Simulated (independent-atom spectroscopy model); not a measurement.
**RbPH₂O₄: electron backscattering and penetration**

Material: RbPH₂O₄, density 2.904 g/cm³ (from a cell in the Crystallography Open Database). Monte Carlo simulation with 6000 electron tracks, free-atom Dirac elastic cross sections and the Joy-Luo stopping power; no straggling, secondaries or channelling.

Beam tilt 0° from the normal.

```
beam (keV)  backscatter coefficient  mean exit energy / beam energy  depth holding 99 % of tracks (nm)  median deposition depth (nm)  radius holding 90 % of exits (nm)
         3                     0.22                            0.65                                140                            48                                 71
        15                     0.22                            0.65                               1800                           640                               1100
        25                     0.22                            0.64                               4500                          1500                               2600
```

Run: 1.4 s of CPU time on 1 thread of Intel(R) Xeon(R) Processor @ 2.60GHz (shared host), peak memory 0.87 GiB.
